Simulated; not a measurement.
# NaClO4: a single-point run

Aim: a sound single-point run of NaClO4. The structure is shown as the input types it.

Computed with an electronic-structure code (DFT, r2SCAN, PAW with the program's default frozen-core files, scalar-relativistic (as first typed), unless a step's input says otherwise).

## 1. The starting structure

Symmetry: F-43m, No. 216, cubic system. The conventional cell has a = 13.701 Å, b = 13.701 Å, c = 13.701 Å, α = 90.00°, β = 90.00°, γ = 90.00°. Cl (site symmetry -43m) is surrounded by 4 O at 3.01 Å. Around O (site symmetry 3m) lie 1 Cl at 3.01 Å.

Coordinates:

```cif
data_structure
_symmetry_space_group_name_H-M 'F-43m'
_symmetry_Int_Tables_number 216
_cell_length_a 13.7005
_cell_length_b 13.7005
_cell_length_c 13.7005
_cell_angle_alpha 90.000
_cell_angle_beta 90.000
_cell_angle_gamma 90.000
_cell_volume 2571.64
loop_
_atom_site_label
_atom_site_type_symbol
_atom_site_symmetry_multiplicity
_atom_site_Wyckoff_symbol
_atom_site_fract_x
_atom_site_fract_y
_atom_site_fract_z
_atom_site_occupancy
Na1 Na 4 b 0.50000 0.00000 0.00000 1
Cl1 Cl 4 a 0.00000 0.00000 0.00000 1
O1 O 16 e 0.12700 0.37300 0.62700 1
```

## 2. The calculation

Input file input.yaml:

```yaml
crystal:
  lattice:
    - [0.0, 6.85025711, 6.85025711]
    - [6.85025711, 0.0, 6.85025711]
    - [6.85025711, 6.85025711, 0.0]
  atoms:
    - { symbol: Na, position: [0.5, 0.5, 0.5] }
    - { symbol: Cl, position: [0.0, 0.0, 0.0] }
    - { symbol: O, position: [0.127, 0.127, 0.127] }
    - { symbol: O, position: [0.619, 0.127, 0.127] }
    - { symbol: O, position: [0.127, 0.127, 0.619] }
    - { symbol: O, position: [0.127, 0.619, 0.127] }
kpoints:
  mp_grid: { grid: [5, 5, 5] }
  band_path:
    path:
      - [0.0, 0.0, 0.0]
      - [-0.5, -0.5, 0.0]
      - [-0.375, -0.375, 0.25]
      - [-0.375, 0.0, 0.375]
      - [0.0, 0.0, 0.0]
      - [0.0, 0.0, 0.5]
      - [-0.5, -0.25, 0.25]
      - [-0.5, -0.5, 0.0]
    npoints: 14
scf:
  occupations: { method: fermi_dirac, width: 0.02 }
  max_iter: 80
hamiltonian:
  xc: r2scan
  pseudopotentials: { kind: paw }
output:
  forces: true
  stress: true
  eigenvalues: true
  efg: { contact_densities: true }
  populations: true
```

The run is started by

```
> dft run input.yaml --threads 2 --pin off --max-ram 5120MiB --backend cpu --events-out ev --progress --plain --runs-dir out
```

**Question.** How will this run end, and is anything wrong with its input?

The run converged and reported no error. That alone doesn't make the input a sound one.

The structure is inflated by the factor 1.89 between bohr and ångström. The shortest distance in the input is 3.01 Å, between atoms 2 (Cl) and 3 (O).

Remedy: convert the lengths to the unit that the input reads.

Cost: of two timed runs behind this (inputs of 6 atoms), the shorter took 64 s of wall time and the longer 71 s, on 2 threads of AMD EPYC 7R43 (Zen 3). The hosts were shared with other jobs. The program was a development build.
